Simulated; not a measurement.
Zn:

```xyz
2
Lattice="2.6700 0.0000 0.0000 -1.3350 2.3123 0.0000 0.0000 0.0000 4.9660" Properties=species:S:1:pos:R:3 pbc="T T T"
Zn    1.3350    0.7708    3.7245
Zn    0.0000    1.5415    1.2415
```

Base run:

```yaml
Program: an electronic-structure code
Functional: r2SCAN
Potentials_or_basis: all-electron LAPW, scalar-relativistic
Cutoff: 264 eV
Density_cutoff: 1055 eV
Basis_error_allowed: 0.001 eV/atom
k_mesh: 11 × 11 × 6
Occupations: fermi-dirac, width 0.05 eV
Spin: no spin polarisation
```

Its results: pressure -4.7 GPa.

Task: After a change of settings the same cell gave: pressure -0.7 GPa. Which change was it?
A. functional from r2SCAN to PBE
B. functional from r2SCAN to RPBE; occupations from fermi-dirac, width 0.05 eV to gaussian, width 0.05 eV
C. functional from r2SCAN to PBEsol; potentials or basis from all-electron LAPW, scalar-relativistic to all-electron LAPW, inner shells corrected to Dirac's equation
D. functional from r2SCAN to LDA

Result: A.

Not every run made on this cell is shown here.

Cost: 11 timed runs behind this (inputs of 2 atoms) took 11 to 21 s of wall time each (median 12 s), on one thread of AMD EPYC 7R13 (Zen 3) or Arm Neoverse V2. The hosts were shared, so the times are rough. The program was a development build.
